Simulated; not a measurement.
Theory: DFT, PBEsol, PAW with the program's default frozen-core files, scalar-relativistic.

Fixed geometries (conventional cell, sites, source; prototypes and MP cells may be hypothetical) and settings:

Ba2NCl: R-3m, a = 4.13 Å, b = 4.13 Å, c = 22.94 Å, α = 90.00°, β = 90.00°, γ = 120.00°; Ba 6c (0.333 0.667 0.898), N 3b (0.667 0.333 0.833), Cl 3a (0.000 0.000 0.000); MP-relaxed cell mp-1018099; 8×8×8 k mesh, smearing 0.03 eV, no spin
Sr2HN: R-3m, a = 3.81 Å, b = 3.81 Å, c = 18.91 Å, α = 90.00°, β = 90.00°, γ = 120.00°; Sr 6c (0.000 0.000 0.761), H 3a (0.000 0.000 0.000), N 3b (0.667 0.333 0.833); MP-relaxed cell mp-690794; 9×9×9 k mesh, smearing 0.01 eV, no spin
BN: F-43m, a = 3.62 Å, b = 3.62 Å, c = 3.62 Å, α = 90.00°, β = 90.00°, γ = 90.00°; B 4a (0.000 0.000 0.000), N 4c (0.250 0.250 0.250); COD 9008834, reported; 13×13×13 k mesh, smearing 0.03 eV, no spin
Sr2IN: R-3m, a = 4.02 Å, b = 4.02 Å, c = 23.26 Å, α = 90.00°, β = 90.00°, γ = 120.00°; Sr 6c (0.333 0.667 0.890), I 3a (0.000 0.000 0.000), N 3b (0.667 0.333 0.833); MP-relaxed cell mp-569677; 9×9×9 k mesh, smearing 0.02 eV, no spin

Semilocal functionals give too small gaps and can close them; gaps under 0.4 eV may also close off the mesh.

Spin–orbit coupling is left out, though it moves levels of the heavy atoms by tenths of an eV or more.

The table gives the Bader charge on N.

| compound | charge | gap |
| --- | --- | --- |
| Ba2NCl (R-3m) | ? | 1.02 eV |
| Sr2HN (R-3m) | -1.89 e | 1.74 eV |
| BN (F-43m) | ? | 4.29 eV |
| Sr2IN (R-3m) | -1.91 e | 1.75 eV |

Question: Fill in "charge" for the row "BN (F-43m)".

Answer: -2.16 e.

Question: Give the missing entry: row "Ba2NCl (R-3m)", column "charge".

Answer: -1.78 e.

Cost: 4 timed runs behind this (inputs of 2 to 4 atoms) took 13 to 31 s of wall time each, on one thread of various Arm Neoverse and Intel Xeon processors (where recorded). Some hosts were shared, and the program was a development build.
